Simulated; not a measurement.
**KFeF₃ (Pm-3m): one cell, several electronic states**

Computed with an electronic-structure code (plane waves, PAW): LDA+U, U_eff = 4.0 eV (Dudarev form) on Fe d, fully localised double counting, scalar-relativistic datasets, 420 eV, PAW set soft_2 (made for PBE), 5×5×5 mesh, Gaussian smearing of 0.05 eV.

```
K Fe F
1.0
     4.11980    0.00000    0.00000
     0.00000    4.11980    0.00000
     0.00000    0.00000    4.11980
K Fe F
1 1 3
Direct
  0.50000 0.50000 0.50000
  0.00000 0.00000 0.00000
  0.50000 0.00000 0.00000
  0.00000 0.50000 0.00000
  0.00000 0.00000 0.50000
```

The structure is that of a cell as deposited in COD, unrelaxed.

Cell and atoms stay fixed, and the cell was started in 11 ways, without spin–orbit coupling. The starts were built for 6 d electrons on Fe, a formal count that the converged states needn't keep. Starting moments of the plain starts: Fe2 4.00 μB (atoms counted from 1).

Energies count from the lowest free state found; constrained states (a lock kept on the moments, or spin off) can lie above or below free ones. A natural orbital (eigenvector of a shell's occupation matrix) is counted as filled above 0.75 (0.9 in a metal) and as partly filled from 0.35 up to that; ↑ and ↓ are the spin channels.

```csv
state,reached from,ΔE (meV/atom),gap (eV),P (GPa),cell spin moment (μB),site spin moments (μB),shell filling,Hubbard energy (eV/cell),flags
1,"from atoms, default search; random orbitals: pairs of harmonics, lower spin (4+2 electrons) (draw 8); random orbitals: random mixtures, high spin (draw 2); 2 more",0.0,2.42,-4.2,4.00,"Fe 3.44; F 0.06, 0.05","Fe 5↑ 1↓, 6.22 e",0.48,–
2,"random orbitals: pairs of harmonics, high spin (draw 3); natural orbitals of the symmetric run, filled by rank; random orbitals: single harmonics, high spin (draw 1); 1 more",2.0,2.41,-4.1,4.00,"Fe 3.44; F 0.07, 0.05","Fe 5↑ 1↓, 6.22 e",0.47,–
3,"from atoms, symmetry kept, no search",184.5,metal,-5.8,4.00,Fe 3.44; F 0.08,"Fe 5↑ 0↓(+3 partly), 6.26 e",1.73,–
4,"random orbitals: single harmonics, lower spin (3+3 electrons) (draw 4)",365.6,0.94,-4.5,2.00,Fe 1.73; F 0.07,"Fe 4↑ 2↓, 6.26 e",0.54,–
```

The lowest free state (state 1) has 6 d electrons in filled orbitals, 4 of them unpaired, the high-spin filling, a gap of 2.42 eV and a whole-number cell moment of 4 μB, as a collinear insulator must have. Its natural occupations are Fe2 spin up: 1.00 1.00 1.00 1.00 1.00; Fe2 spin down: 0.03 0.04 0.08 0.09 0.99. Since all bands are wholly filled or empty, the fractional occupations (0.08, 0.09) come from mixing of the shell with the neighbours' orbitals (covalency), not from partly filled bands. The Hubbard potential on a natural orbital is U(½ − λ), so on Fe2 an orbital at λ = 0.99 is pushed 3.6 eV below one at λ = 0.09 of the same spin (U × 0.91). The least gap, 2.42 eV, lies between opposite spins; within this spin the gap is 2.49 eV; it is smaller, since bands have width and a band edge can belong to other orbitals than these. The crystal field splits d orbitals too, which this count leaves out.

State 2 lies 2.0 meV/atom higher, or 0.010 eV per cell. It has 6 d electrons in filled orbitals, 4 of them unpaired, the high-spin filling, a gap of 2.41 eV and a whole-number cell moment of 4 μB, as a collinear insulator must have; natural occupations Fe2 spin up: 1.00 1.00 1.00 1.00 1.00; Fe2 spin down: 0.03 0.03 0.08 0.09 0.99. Both fill the same number of orbitals in each spin, so they differ in which orbitals are filled. With J = 0 the Hubbard energy is (U/2) Σ λ(1 − λ), a penalty on fractional natural occupations. The sums Σ λ(1 − λ) over the cell's shells are 0.24 for state 1 and 0.24 for state 2, which at U/2 = 2.00 eV give 0.48 and 0.47 eV per cell. The two differ by 0.00 eV, within U times the program's tolerance on the occupations (0.002), so the energy difference isn't parted into terms.

State 3 lies 184.5 meV/atom higher, or 0.92 eV per cell. It has no gap on the mesh (a metal), yet a whole-number cell moment of 4 μB, as a half-metal would have; natural occupations Fe2 spin up: 1.00 1.00 1.00 1.00 1.00; Fe2 spin down: 0.08 0.08 0.37 0.37 0.37. State 3 spreads its shell electrons over partly filled bands where state 1 fills whole orbitals. Its Hubbard energy is 1.73 eV per cell, against 0.48 eV in state 1. Of the difference of 0.92 eV per cell, the Hubbard term gives 1.25 eV and all other terms -0.32 eV, so the Hubbard term alone decides the order: the other terms favour state 3.

The run from atoms that was held to its symmetry (48 operations, no search for lower states) ended 184.5 meV/atom above the lowest state, which was reached only by runs with 8 or fewer. The lowest state breaks the full symmetry: on Fe2, 3 orbitals that the symmetry makes equivalent hold 0.37 electrons each in one spin of the symmetric run, while the lowest state puts 0.99, 0.03, 0.03 there.

With one Fe ion in the cell, Fe moments can't oppose each other.

In the lowest free state the fixed cell carries a pressure of -4.2 GPa (the cell is larger than this level of theory would relax to); relaxing would change energies and could change the order of close states.

The lowest state found needn't be the ground state of this level of theory. For metallic states the mesh is coarse, so energy differences carry some meV/atom. U wasn't fitted or computed for this material, so the results show what this U gives and needn't match the real solid. A gap on the mesh alone may shrink between mesh points. Site moments are integrated in small spheres and here fall short of the shell's N↑ − N↓.

Run times: 11 timed runs behind this (inputs of 5 atoms) took 1.5 to 46 s of wall time each (median 10 s), on 4 threads of Arm Neoverse V2. Launch command: `dft run input.yaml --threads 4 --pin off --max-ram 6144MiB --backend cpu --events-out ev --progress --plain --runs-dir out`. The hosts were shared, so the times are rough. The program was a development build.
